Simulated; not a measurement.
Wanted: the native input for a run.

- Task: band structure
- Functional: r2SCAN
- Potentials or basis: all-electron LAPW, scalar-relativistic
- Cutoff: 239 eV (chosen from the basis error)
- Basis error allowed: 0.002 eV/atom
- k mesh: 6 × 6 × 4
- Occupations: fermi-dirac, width 0.05 eV
- Spin: no spin polarisation

The system is Cd2TeSe.

```
Te Cd Se
1.0
     4.49985    0.00000    0.00000
     0.00000    4.49985    0.00000
     0.00000    0.00000    6.32643
Te Cd Se
1 2 1
Direct
  0.00000 0.00000 0.50000
  0.00000 0.50000 0.23232
  0.50000 0.00000 0.76768
  0.50000 0.50000 0.00000
```

The cell comes from a database or a generator and needn't be the stable form of this composition.

These files were run (other wordings do the same):

input.yaml

```yaml
crystal:
  lattice:
    - [4.49985249, 0.0, 0.0]
    - [0.0, 4.49985249, 0.0]
    - [0.0, 0.0, 6.32643334]
  atoms:
    - { symbol: Te, position: [0.0, 0.0, 0.5] }
    - { symbol: Cd, position: [0.0, 0.5, 0.2323151] }
    - { symbol: Cd, position: [0.5, 0.0, 0.7676849] }
    - { symbol: Se, position: [0.5, 0.5, 0.0] }
kpoints:
  mp_grid: { grid: [6, 6, 4] }
  band_path:
    path:
      - [0.0, 0.0, 0.0]
      - [0.0, 0.5, 0.0]
      - [0.5, 0.5, 0.0]
      - [0.0, 0.0, 0.0]
      - [0.0, 0.0, 0.5]
      - [0.0, 0.5, 0.5]
      - [0.5, 0.5, 0.5]
      - [0.0, 0.0, 0.5]
    npoints: 12
scf:
  occupations: { method: fermi_dirac, width: 0.05 }
hamiltonian:
  xc: r2scan
  pseudopotentials: { kind: all_electron, lapw: { basis_error: 0.002 } }
output:
  forces: true
  stress: true
  eigenvalues: true
```

Potentials or basis: all-electron LAPW, scalar-relativistic.

Command:

```sh
$ dft run input.yaml --threads 2 --pin off --max-ram 6144MiB --backend cpu --events-out ev --progress --plain --runs-dir out
```

It gave:

| Quantity | Value |
| --- | --- |
| Pressure | -0.1 GPa |
| Largest force | 0.006 eV/Å |
| Band gap on the k mesh | 0.93 eV, direct |
| Band gap along the path | 0.93 eV, direct |

Caveat: spin-orbit coupling is left out, which moves the levels of the heavy elements.

Wall time 75 s on 2 threads of Arm Neoverse V1, with other jobs on the host, peak memory 0.65 GiB.
